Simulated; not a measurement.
CrB2W: equation of state with PBEsol

CrB2W:

```
CELL_PARAMETERS angstrom
3.00149 0.00000 0.00000
0.00000 1.52891 4.08320
0.00000 -1.52891 4.08320
ATOMIC_POSITIONS crystal
W 0.50000 0.85131 0.85131
Cr 0.00000 0.14120 0.14120
B 0.00000 0.44196 0.44196
B 0.50000 0.56553 0.56553
```

The cell comes from a database or a generator and needn't be the stable form of this composition.

| Property | Result |
| --- | --- |
| Program | unnamed code |
| Task | equation of state |
| Functional | PBEsol |
| Potentials or basis | all-electron LAPW, scalar-relativistic |
| Basis error allowed | 0.001 eV/atom |
| k mesh | 9 × 9 × 9 |
| Occupations | fermi-dirac, width 0.05 eV |
| Spin | collinear spin, ferromagnetic start |
| Starting moments | [0.0, 3.0, 0.0, 0.0] μB |

* Equilibrium volume: 9.27 Å³/atom
* Bulk modulus at fixed shape and positions: 340 GPa
* Pressure derivative of the bulk modulus: 4.1

Energy against volume, from the lowest point:
```tsv
volume (Å³/atom)	energy (meV/atom)
8.807	25.76
8.994	8.19
9.182	0.00
9.369	0.25
9.556	8.13
9.744	22.87
9.931	43.82
```

All runs of the series together: 9.3 min on 4 threads of Arm Neoverse V2, with other jobs on the host.

Caveat: the cell was scaled at fixed shape and fractional positions, which overstates the stiffness of a crystal with free parameters, most of all of layers and chains; the starting moments weren't kept. Spin-orbit coupling is left out, which matters for the levels of W.
